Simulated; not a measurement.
# Na2MgC2O6: a short molecular-dynamics run, part 2 of 2

What does Na2MgC2O6 do over 60 steps of 1 fs under a Langevin thermostat at 900 K? The cell is a database structure of 11 atoms, taken as it stands, without a relaxation.

DFT PBE, plane waves, PAW, scalar-relativistic, no spin polarisation. The steps go on from the part before.

## Step 4: Frames and traces

The trajectory, every 3 steps (energies from step 0); msd is the mean square displacement from the start, the centre of mass held:

| time (fs) | T (K) | potential energy change (meV/atom) | msd Na (Å²) | msd O (Å²) | msd Mg (Å²) | msd C (Å²) |
| --- | --- | --- | --- | --- | --- | --- |
| 0.0 | 818 | 0.0 | 0.000 | 0.000 | 0.000 | 0.000 |
| 3.0 | 708 | 11.7 | 0.000 | 0.001 | 0.000 | 0.003 |
| 6.0 | 618 | 34.9 | 0.002 | 0.004 | 0.002 | 0.008 |
| 9.0 | 462 | 52.3 | 0.003 | 0.008 | 0.004 | 0.013 |
| 12.0 | 419 | 56.4 | 0.006 | 0.012 | 0.007 | 0.016 |
| 15.0 | 529 | 48.0 | 0.008 | 0.016 | 0.010 | 0.013 |
| 18.0 | 467 | 42.3 | 0.012 | 0.020 | 0.014 | 0.010 |
| 21.0 | 478 | 45.2 | 0.016 | 0.023 | 0.017 | 0.010 |
| 24.0 | 487 | 52.8 | 0.020 | 0.027 | 0.020 | 0.010 |
| 27.0 | 392 | 63.3 | 0.023 | 0.029 | 0.020 | 0.014 |
| 30.0 | 356 | 74.0 | 0.027 | 0.031 | 0.020 | 0.017 |
| 33.0 | 409 | 73.7 | 0.031 | 0.033 | 0.020 | 0.017 |
| 36.0 | 480 | 63.4 | 0.034 | 0.033 | 0.019 | 0.013 |
| 39.0 | 433 | 56.2 | 0.036 | 0.033 | 0.021 | 0.009 |
| 42.0 | 448 | 60.3 | 0.038 | 0.032 | 0.022 | 0.008 |
| 45.0 | 459 | 58.8 | 0.040 | 0.030 | 0.022 | 0.009 |
| 48.0 | 624 | 45.4 | 0.039 | 0.028 | 0.020 | 0.010 |
| 51.0 | 539 | 46.8 | 0.039 | 0.027 | 0.018 | 0.009 |
| 54.0 | 459 | 61.3 | 0.037 | 0.028 | 0.016 | 0.008 |
| 57.0 | 494 | 64.2 | 0.037 | 0.028 | 0.014 | 0.005 |
| 60.0 | 431 | 63.2 | 0.037 | 0.028 | 0.015 | 0.004 |

time (fs), T (K) and a bar:
```
      0.0        818 ##############################
      3.0        708 #######################
      5.0        663 ####################
      8.0        457 ######
     10.0        414 ###
     13.0        428 ####
     16.0        574 ##############
     18.0        467 ######
     21.0        478 #######
     23.0        467 ######
     26.0        404 ##
     29.0        374 
     31.0        374 
     34.0        433 ####
     37.0        413 ###
     39.0        433 ####
     42.0        448 #####
     44.0        418 ###
     47.0        588 ##############
     50.0        582 ##############
     52.0        518 ##########
     55.0        447 #####
     57.0        494 ########
     60.0        431 ####
```

## Step 5: Frames from the trajectory

Extended XYZ, with forces in eV/Å:

```xyz
11
Lattice="2.489 4.312 0.000 -2.489 4.312 0.000 0.000 -2.874 5.510" Properties=species:S:1:pos:R:3:forces:R:3 pbc="T T T" time_fs=8.0 T=457 dE=0.5197
Na    0.006    0.013    3.269   -0.054   -0.037    0.234
Na    0.004    5.798    2.171   -0.133   -0.136    0.068
Mg   -0.045    0.017    0.034    0.151   -0.201   -0.551
C    -0.003    2.860    4.390    1.108    0.673   -3.400
C    -0.040    2.907    1.280    1.592   -0.744   -1.487
O     1.261    2.496    4.273   -0.771    0.473    0.659
O    -0.246    4.166    4.150   -0.614   -2.191    1.331
O    -0.896    1.914    4.299    0.092    1.398    0.767
O    -1.272    3.220    1.226   -0.428    0.582    0.754
O     0.278    1.637    1.190    0.381    0.870    1.027
O     0.932    3.801    1.291   -1.325   -0.687    0.598
11
Lattice="2.489 4.312 0.000 -2.489 4.312 0.000 0.000 -2.874 5.510" Properties=species:S:1:pos:R:3:forces:R:3 pbc="T T T" time_fs=15.0 T=529 dE=0.5278
Na    0.013    0.030    3.222   -0.022   -0.027    0.401
Na    0.027    5.850    2.151   -0.210   -0.262    0.158
Mg   -0.082    0.028    0.047    0.593   -0.456   -0.775
C     0.036    2.869    4.392   -0.412    0.129   -3.020
C    -0.017    2.908    1.226   -1.689   -0.059   -0.456
O     1.263    2.486    4.299    0.606    0.108    0.309
O    -0.197    4.142    4.113   -0.880   -0.978    1.285
O    -0.881    1.934    4.360    0.160    1.244    0.450
O    -1.303    3.233    1.192    1.320   -0.033    0.657
O     0.265    1.649    1.149    0.760    0.760    0.935
O     0.892    3.819    1.332   -0.226   -0.426    0.056
11
Lattice="2.489 4.312 0.000 -2.489 4.312 0.000 0.000 -2.874 5.510" Properties=species:S:1:pos:R:3:forces:R:3 pbc="T T T" time_fs=22.0 T=420 dE=0.5246
Na    0.014    0.064    3.181   -0.015   -0.046    0.460
Na    0.049    5.905    2.147   -0.303   -0.412    0.140
Mg   -0.121    0.020    0.041    0.926   -0.452   -0.418
C     0.057    2.868    4.294    0.026   -0.617   -0.032
C    -0.031    2.907    1.143   -2.206    0.450    1.624
O     1.288    2.482    4.330    0.624    0.121   -0.827
O    -0.178    4.101    4.090   -0.963    1.345    0.124
O    -0.862    1.981    4.410   -0.489   -0.184   -0.496
O    -1.309    3.263    1.182    0.808   -0.405   -0.120
O     0.273    1.671    1.153    0.428   -0.585    0.154
O     0.848    3.800    1.361    1.163    0.784   -0.611
11
Lattice="2.489 4.312 0.000 -2.489 4.312 0.000 0.000 -2.874 5.510" Properties=species:S:1:pos:R:3:forces:R:3 pbc="T T T" time_fs=30.0 T=356 dE=0.8143
Na    0.001    0.129    3.137   -0.037   -0.118    0.516
Na    0.063    5.952    2.130   -0.448   -0.601    0.167
Mg   -0.111    0.002    0.025    0.596   -0.242   -0.285
C     0.091    2.861    4.193    0.204    0.471    2.104
C    -0.119    2.909    1.134    3.178    0.532    1.798
O     1.326    2.475    4.342   -0.180    0.610   -1.771
O    -0.172    4.103    4.032   -0.165    1.231   -0.504
O    -0.848    2.044    4.425   -0.778   -1.406   -1.021
O    -1.319    3.286    1.160   -1.135   -0.327   -0.140
O     0.305    1.691    1.179   -1.105   -0.905   -0.066
O     0.846    3.782    1.339   -0.130    0.754   -0.798
11
Lattice="2.489 4.312 0.000 -2.489 4.312 0.000 0.000 -2.874 5.510" Properties=species:S:1:pos:R:3:forces:R:3 pbc="T T T" time_fs=38.0 T=429 dE=0.6293
Na   -0.022    0.180    3.107    0.038   -0.181    0.559
Na    0.057    6.002    2.091   -0.498   -0.789    0.329
Mg   -0.074   -0.016    0.006    0.291    0.265   -0.758
C     0.102    2.903    4.186    0.265   -0.397    1.301
C    -0.082    2.918    1.207   -0.002    0.957   -0.561
O     1.351    2.486    4.299   -0.969    1.078   -1.341
O    -0.174    4.136    3.958    0.202    0.748    0.004
O    -0.846    2.070    4.394   -0.191   -0.747   -0.725
O    -1.357    3.288    1.135    2.073   -1.062    0.734
O     0.309    1.693    1.201   -0.935   -0.275    0.513
O     0.846    3.818    1.287   -0.274    0.402   -0.054
11
Lattice="2.489 4.312 0.000 -2.489 4.312 0.000 0.000 -2.874 5.510" Properties=species:S:1:pos:R:3:forces:R:3 pbc="T T T" time_fs=45.0 T=459 dE=0.6473
Na   -0.030    0.219    3.095    0.096   -0.188    0.546
Na    0.025    6.035    2.051   -0.426   -0.913    0.486
Mg   -0.048   -0.024   -0.017    0.370    0.697   -0.980
C     0.108    2.952    4.226   -0.881   -1.707   -0.707
C    -0.022    2.962    1.238   -2.903   -1.851   -1.208
O     1.330    2.514    4.225    0.203    0.628   -0.150
O    -0.155    4.171    3.923   -0.234    0.701    0.784
O    -0.849    2.062    4.358    0.445    0.688   -0.114
O    -1.355    3.277    1.158    2.949   -0.514    0.693
O     0.305    1.680    1.229   -0.453    1.578    0.534
O     0.847    3.860    1.252    0.835    0.881    0.117
11
Lattice="2.489 4.312 0.000 -2.489 4.312 0.000 0.000 -2.874 5.510" Properties=species:S:1:pos:R:3:forces:R:3 pbc="T T T" time_fs=52.0 T=518 dE=0.5665
Na   -0.041    0.250    3.101    0.054   -0.291    0.426
Na    0.004    6.048    2.006   -0.472   -0.926    0.488
Mg   -0.004   -0.007   -0.052   -0.148    0.457   -0.625
C     0.075    2.942    4.219    0.247    1.704   -1.959
C    -0.045    2.948    1.209    1.640    0.502    0.080
O     1.296    2.572    4.142    1.316   -0.380    0.532
O    -0.146    4.232    3.902   -0.828   -1.091    1.577
O    -0.842    2.068    4.333   -0.811    0.168    0.353
O    -1.263    3.255    1.197   -2.000    0.982   -0.322
O     0.277    1.700    1.265    0.664   -0.150   -0.092
O     0.843    3.913    1.239    0.337   -0.976   -0.457
11
Lattice="2.489 4.312 0.000 -2.489 4.312 0.000 0.000 -2.874 5.510" Properties=species:S:1:pos:R:3:forces:R:3 pbc="T T T" time_fs=60.0 T=431 dE=0.6954
Na   -0.076    0.272    3.108    0.176   -0.322    0.262
Na   -0.008    6.039    1.981   -0.270   -0.733    0.414
Mg    0.048    0.014   -0.104   -0.210    0.438    0.035
C     0.080    2.999    4.129   -0.401   -1.040    0.493
C     0.031    2.947    1.173   -1.067    1.890    1.282
O     1.306    2.638    4.082    1.105   -0.684    0.129
O    -0.151    4.254    3.942   -1.428    0.108    0.561
O    -0.839    2.058    4.335    0.805    1.805   -0.615
O    -1.210    3.241    1.218   -2.230    1.195   -0.922
O     0.296    1.724    1.298    1.864   -1.735   -0.619
O     0.843    3.957    1.250    1.656   -0.920   -1.019
```

## Step 6: Results

What follows sums up all 2 parts.

| quantity | value |
| --- | --- |
| length | 60 steps of 1 fs |
| temperature, first and last step | 818 and 431 K |
| temperature, second half | mean 469 K, from 356 to 624 K |
| potential energy, second half | +60 meV/atom from the start |
| mean square displacement, second half | Na 0.036, O 0.030, Mg 0.019, C 0.010 Å² |

In words: Against a set 900 K the second half averages 469 K with a spread of 67 K (in equilibrium 11 atoms would scatter by about 222 K, over a far longer run); 60 meV/atom has gone into potential energy, and a thermostat that acts over some 100 fs has not made it up in 60 fs. No atom gets farther than 0.29 Å from its start, with the drift of the whole removed, against a typical distance of 1.3 Å between sites at the start. Settings off the usual here: scf.initial_density.chi_scale, scf.mixing.algorithm, scf.mixing.beta, scf.mixing.ndim. Averages from a run of 60 fs with 11 atoms are rough.

Timing: the run behind this (11 atoms in its input) took 2.2 min of wall time on 2 threads (processor not recorded). Command: `dft run input.yaml --threads 2 --pin off --max-ram 2560MiB --backend cpu --events-out ev --progress --plain --runs-dir out`. The program was a development build.
